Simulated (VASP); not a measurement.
# TiS2: single point with PBE

The system is TiS2.

```
Ti S
1.0
     3.41200    0.00000    0.00000
    -1.70600    2.95488    0.00000
     0.00000    0.00000    5.69500
Ti S
1 2
Direct
  0.00000 0.00000 0.00000
  0.66667 0.33333 0.75000
  0.33333 0.66667 0.25000
```

```json
{
 "Program": "VASP 6.6.1",
 "Task": "single point",
 "Functional": "PBE",
 "Potentials or basis": "VASP PAW PBE potentials, release 64 (Ti_sv_GW, S_GW)",
 "Cutoff": "550 eV",
 "k mesh": "9 × 9 × 5",
 "Occupations": "gaussian, width 0.1 eV",
 "Spin": "no spin polarisation",
 "Further INCAR settings": "ALGO = Normal; EDIFF = 1e-06; NBANDS = 19"
}
```

| Item | Value |
| --- | --- |
| Pressure | 0.0 GPa |
| Largest force | 0.137 eV/Å |
| Band gap on the k mesh | none (metal or under the smearing width) |

Forces in eV/Å, atoms in the order of the input:
```
Ti   0.000  0.000  0.000
S    0.000  0.000  0.137
S    0.000  0.000 -0.137
```

Stress tensor (GPa, compression positive):
```
-0.37  0.00  0.00
 0.00 -0.37  0.00
 0.00  0.00  0.64
```

Levels at points of the mesh, in eV from the Fermi level:
```csv
k point,band 10,band 11,band 12,band 13,band 14,band 15
"(0.00, 0.00, 0.00)",-0.03,0.06,0.06,0.48,0.48,0.90
```

It took 63 s on 1 thread of Intel(R) Xeon(R) 6975P-C (Granite Rapids), with other jobs on the host, peak memory 0.23 GiB.
